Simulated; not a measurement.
# Fe3Si: converged, but where?

Fe3Si is taken as an experimental structure (space group Fm-3m), 4 atoms in the cell. Source: COD entry 9015475; it may be a high-temperature, high-pressure or metastable form.

Level of theory: DFT, PBE, PAW, plane waves, scalar-relativistic.

```yaml
crystal:
  lattice:
    - [0.0, 2.831, 2.831]
    - [2.831, 0.0, 2.831]
    - [2.831, 2.831, 0.0]
  atoms:
    - { symbol: Fe, position: [0.5, 0.5, 0.5], spin: 4.0 }
    - { symbol: Fe, position: [0.25, 0.25, 0.25], spin: -4.0 }
    - { symbol: Fe, position: [0.75, 0.75, 0.75], spin: 4.0 }
    - { symbol: Si, position: [0.0, 0.0, 0.0] }
magnetization:
  spin_polarized: true
hamiltonian:
  xc: pbe
  pseudopotentials: { kind: paw }
basis:
  ecutwfc: 420
kpoints:
  mp_grid: { grid: [7, 7, 7] }
scf:
  occupations: { method: fermi_dirac, width: 0.05 }
  lower_state_search: "off"
output:
  forces: true
  stress: true
  write_density: true
  write_potential: true
  elf: true
  volumetric_format: npy
```

Launched as:
```sh
dft run input.yaml --threads 2 --pin off --max-ram 5120MiB --backend cpu --events-out ev --progress --plain --runs-dir out
```

Time: 32 s on 2 threads of Arm Neoverse V1, on a shared host, peak memory 0.49 GiB.

The end of the output:

```
SCF converged after 40 iterations
Magnetization: 5.1284 μB (28.5642 up, 23.4358 down)
Absolute magnetization: 5.5941 μB (∫|ρ↑−ρ↓|, with the PAW one-centre terms)
Spin contamination: 0.0900 ħ² per cell (⟨S²⟩ above its minimum at these occupations)
Per-site moments (μB) at R_I (Å): [(2.5550, 1.0113), (1.3763, 1.0113), (1.3761, 1.0113), (-0.0664, 1.0113)]
Free energy (F): -14078.513461 eV
Harris-Foulkes:  -14078.513461 eV  (|F-HF|=5.35e-10)
Internal energy: -14078.494600 eV  (E = F + TS)
E sigma→0 (E₀):  -14078.504030 eV
Entropy (-TS):   -0.018860 eV (-4.715 meV/atom)
Fermi energy:    17.537936 eV
--- Forces (eV/Å), atoms counted from 1 ---
  atom   1  Fe     0.00000000    -0.00000000     0.00000000
  atom   2  Fe     0.00000000    -0.00000000    -0.00000000
  atom   3  Fe    -0.00000000     0.00000000    -0.00000000
  atom   4  Si     0.00000000    -0.00000000    -0.00000000
--- Stress (GPa, compression-positive) ---
       -6.573173       0.000000       0.000000
        0.000000      -6.573173      -0.000000
        0.000000      -0.000000      -6.573173
  P = ⅓ Tr σ = -6.5732 GPa (-65.732 kbar)
```

Site moments are taken inside atomic spheres and don't add up to the total.

Task: Would you trust this as the ground state? If a lower solution is known, describe it.

Result: As far as the runs go, yes: it is the lowest of 2 states reached by 14 converged runs, and the next lies 281 meV/atom higher (non-magnetic (no spin polarisation), no gap on the k-mesh). That doesn't prove a ground state. Only collinear orders within this cell were tried; the true ground state may need a larger cell.
